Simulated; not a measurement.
Y2BiO2 under changes of volume

One of the cells (20.191 Å³/atom); the others are scaled copies at fixed shape and fractional positions:

```xyz
5
Lattice="-1.9356 1.9356 6.7363 1.9356 -1.9356 6.7363 1.9356 1.9356 -6.7363" Properties=species:S:1:pos:R:3 pbc="T T T"
Bi    0.0000    0.0000    0.0000
Y     0.0000    0.0000    4.4672
Y     0.0000    0.0000    9.0054
O     1.9356    0.0000    3.3682
O     0.0000    1.9356    3.3682
```

The cell comes from a database or a generator and needn't be the stable form of this composition.

| Property | Result |
| --- | --- |
| Program | unnamed code |
| Functional | PBE |
| Potentials or basis | built-in PAW |
| Cutoff | 420 eV (not typed: the program's choice for these potentials) |
| k mesh | 10 × 10 × 10 |
| Occupations | fermi-dirac, width 0.05 eV |
| Spin | no spin polarisation |

```tsv
volume (Å³/atom)	energy over the lowest point (meV/atom)	pressure (GPa)	largest force (eV/Å)
18.979	35.67	8.4	0.924
19.383	17.83	5.8	0.609
19.787	6.33	3.4	0.318
20.191	0.57	1.2	0.048
20.594	0.00	-0.7	0.202
20.998	?	?	?
21.402	12.41	-4.1	0.649
```

Task: What does the run at 20.998 Å³/atom give?

Result: Energy over the lowest point 4.08 meV/atom; pressure -2.5 GPa; largest force 0.434 eV/Å.

Worked out: A Birch-Murnaghan fit of order 3 (a polynomial in V^(-2/3)) to the other rows has its minimum at 20.44 Å³/atom with B0 = V·E''(V) = 98 GPa and B' = 4.1 at fixed shape and positions, which overstates the stiffness. It gives 4.09 meV/atom at 20.998 Å³/atom, against the run's 4.08, and -dE/dV = -2.5 GPa, against -2.5.

Energies are extrapolated to zero smearing.

Caveats: an odd number of electrons without spin polarisation forces a metal; a magnetic or distorted state may lie lower.

Time and hardware: 7 timed runs behind this (PBE single point; inputs of 5 atoms) took 3.7 to 6.1 s of wall time each (median 5.6 s), on 2 threads of Intel Xeon 6975P-C (Granite Rapids). Launch command: `dft run input.yaml --threads 2 --pin off --max-ram 5120MiB --backend cpu --events-out ev --progress --plain --runs-dir out`. The hosts were shared, and the program was a development build.
